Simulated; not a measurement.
# Cost of a DFT run on SrWO₄

```yaml
crystal:
  lattice:
    - [-2.6955, 2.6955, 5.9465]
    - [2.6955, -2.6955, 5.9465]
    - [2.6955, 2.6955, -5.9465]
  atoms:
    - { symbol: Sr, position: [0.75, 0.25, 0.5] }
    - { symbol: Sr, position: [0.0, 0.0, 0.0] }
    - { symbol: W, position: [0.25, 0.75, 0.5] }
    - { symbol: W, position: [0.5, 0.5, 0.0] }
    - { symbol: O, position: [0.0096, 0.9168, 0.5922] }
    - { symbol: O, position: [0.6668, 0.5746, 0.4072] }
    - { symbol: O, position: [0.3246, 0.4174, 0.4078] }
    - { symbol: O, position: [0.1674, 0.2596, 0.5928] }
    - { symbol: O, position: [0.7404, 0.3332, 0.9078] }
    - { symbol: O, position: [0.0832, 0.6754, 0.0928] }
    - { symbol: O, position: [0.4254, 0.8326, 0.0922] }
    - { symbol: O, position: [0.5826, 0.9904, 0.9072] }
kpoints:
  mp_grid: { grid: [5, 5, 5] }
scf:
  occupations: { method: fermi_dirac, width: 0.02 }
hamiltonian:
  xc: pbe
  pseudopotentials: { kind: paw }
output:
  forces: true
  stress: true
  populations: true
  efg:
    quadrupole_moments_barn: { Sr: 0.305, O: -0.02558 }
    contact_densities: true
```

```sh
dft run input.yaml --threads 1 --pin off --max-ram 2560MiB --backend cpu --events-out ev --progress --plain --runs-dir out
```

It runs on 1 thread of Arm Neoverse V2 (aarch64; 8 cores open to the job, memory cap 2.5 GiB, no GPU), a shared host with a load of 0.7 a core.

Question: How much time and memory should be set aside?

Answer: About 20 s of wall time (20 s of CPU time) and 0.57 GiB. The run holds 96 valence electrons in 60 bands, about 3355 plane waves a k-point and 21 irreducible k-points, and took 8 SCF iterations. Times on a shared host vary by tens of per cent.
